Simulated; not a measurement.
**What is wrong with this input? (Sc$_{2}$Al)**

Intended: Sc$_{2}$Al, PBE, plane waves and PAW. The input:

```yaml
crystal:
  lattice:
    - [4.8926114005, 0.0, 0.0]
    - [-2.4463057002, 4.2371257637, 0.0]
    - [0.0, 0.0, 6.16142057]
  atoms:
    - { symbol: Sc, position: [0.0, 0.0, 0.0] }
    - { symbol: Sc, position: [0.0, 0.0, 0.5] }
    - { symbol: Sc, position: [0.3333333333, 0.6666666667, 0.75] }
    - { symbol: Sc, position: [0.6666666667, 0.3333333333, 0.25] }
    - { symbol: Al, position: [0.3333333333, 0.6666666667, 0.25] }
    - { symbol: Al, position: [0.6666666667, 0.3333333333, 0.75] }
basis:
  ecutwfc: 420
kpoints:
  mp_grid: { grid: [12, 12, 6] }
hamiltonian:
  xc: pbe
scf:
  occupations: { method: gaussian, width: 0.1 }
output:
  forces: true
  stress: true
  eigenvalues: true
magnetization:
  spin_orbit: true
```

Command:

```bash
dft run input.yaml --threads 1 --pin off --max-ram 2560MiB --backend cpu --events-out ev --progress --plain --runs-dir out
```

The program printed:

```text
Error: inconsistent input (magnetization.spin_orbit, magnetization.noncollinear): true requires noncollinear: true — spin–orbit coupling acts on 2-spinor wavefunctions; set both flags
```

Question: What is wrong, and how is it cured?

Answer: The fault is spin-orbit coupling without non-collinear spin. The coupling acts on two-component spinors. The cure is the spin-orbit key removed, as no coupling was intended (to keep it, non-collinear spin must be switched on).

The change to the input:

```diff
-magnetization:
-  spin_orbit: true
```

The mended run converges, with a pressure of 0.17 GPa, no gap.

The mended run took 19 s on 1 thread of Arm Neoverse V2, with other jobs on the host, peak memory 0.49 GiB.